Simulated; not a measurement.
Theory: DFT PBE, scalar-relativistic, plane waves, PAW. All cells share a 420 eV cutoff and Γ-centred k meshes spaced at most 0.3 Å⁻¹ (0.19 for metals, 2π included).

These are static lattice energies at zero pressure. Only the structures computed here compete, so a lower one can exist. The k mesh leaves about 4 meV/atom of noise in metals. No run is spin-polarised.

Q: Which is lower for InPd, the caesium chloride or the CuPt (L1_1) structure, and by how much?

A: The caesium chloride structure, by 117 meV/atom. It takes 18.1 Å³/atom against 18.8.

Run times: 7 of the runs behind this (PBE cell relaxation) needed 4.3 s to 5.4 min of wall time each (median 60 s), on 1 to 2 threads of various AMD EPYC, Arm Neoverse and Intel Xeon processors. Shared hosts; development build.
